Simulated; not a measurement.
Level of theory: DFT PBE, scalar-relativistic, plane waves, PAW.

Structure of CaCN₂:

```
Ca C N
1.0
     1.85921    1.07342    4.95177
    -1.85921    1.07342    4.95177
     0.00000   -2.14684    4.95177
Ca C N
1 1 2
Direct
  0.00000 0.00000 0.00000
  0.50000 0.50000 0.50000
  0.41682 0.41682 0.41682
  0.58318 0.58318 0.58318
```

Plane waves to 420 eV, a k mesh through Γ of 9×9×9 on the computed 4-atom cell and Gaussian smearing (0.02 eV); no spin polarisation.

Levels along Γ–T–H2 | H0–L–Γ–S0 | S2–F–Γ, in eV from a zero inside the gap, sorted by energy at each point. Points in fractions of the primitive reciprocal vectors: Γ (0.000 0.000 0.000), T (0.500 0.500 0.500), H2 (0.802 0.198 0.500), H0 (0.500 -0.198 0.198), L (0.500 0.000 0.000), S0 (0.349 -0.349 0.000), S2 (0.651 0.000 0.349), F (0.500 0.000 0.500).
```csv
point,"k (1/Å, with 2π)",band 9,band 10,band 11,band 12,band 13,band 14,band 15
Γ,0.000,-5.59,-5.26,-2.79,-2.79,1.81,4.21,4.21
-,0.091,-5.61,-5.31,-2.74,-2.74,1.85,4.19,4.19
-,0.181,-5.66,-5.43,-2.61,-2.61,1.94,4.08,4.08
-,0.272,-5.72,-5.62,-2.42,-2.42,2.09,3.77,3.77
-,0.362,-5.79,-5.79,-2.20,-2.20,2.27,3.36,3.36
-,0.453,-5.85,-5.85,-1.99,-1.99,2.47,2.99,2.99
-,0.544,-5.88,-5.88,-1.83,-1.83,2.63,2.74,2.74
T,0.634,-5.90,-5.90,-1.78,-1.78,2.65,2.65,2.70
-,0.780,-5.92,-5.90,-1.87,-1.81,2.60,2.70,2.86
-,0.926,-6.00,-5.92,-2.11,-1.90,2.67,2.83,3.07
-,1.072,-6.12,-5.95,-2.43,-2.03,2.78,3.03,3.38
-,1.218,-6.27,-6.02,-2.75,-2.18,2.88,3.24,3.84
-,1.363,-6.32,-6.12,-3.00,-2.33,3.02,3.43,4.11
-,1.509,-6.28,-6.12,-3.13,-2.46,3.23,3.55,4.10
H2,1.655,-6.45,-6.01,-3.12,-2.56,3.47,3.51,4.08
H0,1.655,-6.45,-6.01,-3.12,-2.56,3.47,3.51,4.08
-,1.751,-6.42,-5.98,-3.02,-2.60,3.26,3.70,4.15
-,1.846,-6.34,-5.97,-2.88,-2.63,2.99,3.83,4.26
-,1.942,-6.25,-5.99,-2.71,-2.64,2.72,3.85,4.37
-,2.037,-6.16,-6.01,-2.65,-2.54,2.48,3.77,4.47
-,2.133,-6.08,-6.03,-2.65,-2.38,2.29,3.69,4.56
-,2.229,-6.05,-6.03,-2.65,-2.28,2.17,3.64,4.61
L,2.324,-6.05,-6.01,-2.65,-2.24,2.13,3.62,4.62
-,2.467,-6.01,-5.99,-2.65,-2.27,2.21,3.68,4.53
-,2.609,-5.94,-5.91,-2.66,-2.34,2.43,3.83,4.16
-,2.752,-5.86,-5.76,-2.68,-2.45,2.76,3.60,4.06
-,2.895,-5.76,-5.59,-2.70,-2.57,2.86,3.27,4.29
-,3.037,-5.68,-5.43,-2.74,-2.68,2.34,3.66,4.33
-,3.180,-5.62,-5.31,-2.77,-2.76,1.95,4.04,4.25
Γ,3.322,-5.59,-5.26,-2.79,-2.79,1.81,4.21,4.21
-,3.491,-5.62,-5.32,-2.76,-2.76,2.01,4.03,4.16
-,3.659,-5.70,-5.47,-2.72,-2.71,2.53,3.71,3.90
-,3.828,-5.83,-5.64,-2.68,-2.66,3.12,3.48,3.66
-,3.996,-5.98,-5.80,-2.66,-2.66,3.11,3.39,4.06
-,4.165,-6.14,-5.92,-2.73,-2.64,2.99,3.45,4.46
-,4.333,-6.31,-5.97,-2.88,-2.62,3.06,3.61,4.40
S0,4.502,-6.48,-5.96,-3.08,-2.59,3.31,3.83,3.98
S2,4.502,-6.48,-5.96,-3.08,-2.59,3.31,3.83,3.98
-,4.575,-6.39,-5.95,-3.17,-2.57,3.41,3.81,3.93
-,4.648,-6.27,-5.92,-3.25,-2.56,3.36,3.82,4.02
-,4.721,-6.15,-5.90,-3.31,-2.55,3.19,3.98,4.11
-,4.793,-6.05,-5.88,-3.37,-2.55,3.02,4.17,4.18
-,4.866,-5.96,-5.87,-3.42,-2.54,2.88,4.23,4.36
-,4.939,-5.91,-5.86,-3.44,-2.54,2.79,4.26,4.52
F,5.012,-5.89,-5.85,-3.45,-2.54,2.76,4.27,4.59
-,5.164,-5.88,-5.84,-3.35,-2.54,2.79,4.11,4.48
-,5.316,-5.84,-5.80,-3.11,-2.55,2.85,3.87,4.29
-,5.468,-5.79,-5.71,-2.85,-2.59,2.86,3.83,4.16
-,5.620,-5.73,-5.58,-2.69,-2.64,2.73,3.90,4.02
-,5.772,-5.66,-5.44,-2.71,-2.67,2.35,3.90,4.14
-,5.924,-5.61,-5.32,-2.76,-2.74,1.96,4.11,4.19
Γ,6.075,-5.59,-5.26,-2.79,-2.79,1.81,4.21,4.21
```

Cost: 1 run of about 1.5 core-minutes, on Arm Neoverse N1 (shared hosts).